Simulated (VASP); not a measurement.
GaAs:

```xyz
4
Lattice="3.9936 0.0000 0.0000 -1.9968 3.4586 0.0000 0.0000 0.0000 6.5861" Properties=species:S:1:pos:R:3 pbc="T T T"
Ga    0.0000    2.3057    6.5860
Ga    1.9968    1.1529    3.2929
As    0.0000    2.3057    2.4633
As    1.9968    1.1529    5.7564
```

Measurements of this composition are mostly on another form, of space group No. 216.

```yaml
Program: VASP 6.6.1
Task: relaxation of cell and atoms
Functional: LDA
Potentials_or_basis: VASP PAW LDA potentials, release 64 (Ga_d, As)
Cutoff: 600 eV
k_mesh: 12 × 12 × 6
Occupations: gaussian, width 0.1 eV
Spin: no spin polarisation
```

At the start: pressure -2.1 GPa; volume 22.74 Å³/atom.

Where does the relaxation end?

Over 7 steps the energy falls by 4.6 meV/atom and the volume is 22.06 Å³/atom (-3.0 %); space group P6_3mc (No. 186, to 0.05 Å).

The path:
```csv
step,energy change (eV),largest force (eV/Å),pressure (GPa),volume (Å³)
1,0.0000,0.0009,-2.10,90.97
2,-0.0147,0.0133,0.99,87.10
3,-0.0183,0.0086,0.01,88.25
4,-0.0183,0.0084,-0.06,88.31
5,-0.0183,0.0012,-0.04,88.30
6,-0.0183,0.0002,-0.04,88.30
7,-0.0183,0.0020,0.03,88.26
```

Final structure:
```xyz
4
Lattice="3.9536 0.0000 0.0000 -1.9768 3.4239 0.0000 0.0000 0.0000 6.5201" Properties=species:S:1:pos:R:3 pbc="T T T"
Ga    0.0000    2.2826    0.0003
Ga    1.9768    1.1413    3.2603
As    0.0000    2.2826    2.4382
As    1.9768    1.1413    5.6982
```

Cost: the LDA cell relaxation behind this (4 atoms in its input) took 3.6 min of wall time on one MPI rank of Intel Xeon 6975P-C (Granite Rapids). The command was `mpirun -np 1 vasp_std > vasp.out`. The host was shared with other jobs.
